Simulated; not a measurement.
**H6PbCNCl3 (Pm)**

The calculation used DFT PBE+D3(BJ), scalar-relativistic, plane waves, PAW.

Settings: cutoff 420 eV, Γ-centred mesh 4×4×4 on the computed 12-atom cell, Gaussian smearing of 0.02 eV; no spin polarisation.

The structure is relaxed at this level of theory with its symmetry kept. Whether it is the stable form of this composition wasn't checked.

```
H Pb C N Cl
1.0
     5.68246    0.00000    0.06462
     0.00000    5.63189    0.00000
     0.06320    0.00000    5.80752
H Pb C N Cl
6 1 1 1 3
Direct
  0.92589 0.50000 0.76501
  0.80629 0.34034 0.00741
  0.80629 0.65966 0.00741
  0.23347 0.35031 0.01092
  0.23347 0.64969 0.01092
  0.12754 0.50000 0.23659
  0.47903 0.00000 0.49339
  0.90132 0.50000 0.95215
  0.13696 0.50000 0.05864
  0.43294 0.00000 0.98651
  0.42315 0.50000 0.53498
  0.97200 0.00000 0.43146
```

(1) Kohn–Sham band gap?

(2) Löwdin character of the top 1 eV of the valence band?

(3) Löwdin character of the lowest 1 eV of the conduction band?

(4) Electron masses at the edge by Cartesian direction of the standard setting (m_e; degenerate bands sorted by energy; no spin-orbit coupling)?

(5) Hole masses at the edge by Cartesian direction of the standard setting (m_e; degenerate bands sorted by energy; no spin-orbit coupling)?

(6) Bulk modulus?

(7) Its pressure derivative?

(8) Electronic dielectric constant xx, yy, zz of the standard setting (independent particles)?

Spin-orbit coupling is left out, which matters for the bands of heavy elements.

Results:

(1) 2.48 eV, indirect from E to (-0.411, 0.427, 0.477).

(2) Cl 3p 74 %, Pb 6s 20 %.

(3) Pb 6p 79 %, Cl 3p 9 %, unprojected 5 %.

(4) x: 0.55; y: 0.75; z: 0.22.

(5) x: 0.29; y: 0.32; z: 0.47.

(6) 20.6 GPa.

(7) 6.2.

(8) 4.1, 4.1, 3.9.

Cost: 12 runs of about 33 core-minutes in all, on Arm Neoverse V2 (shared hosts).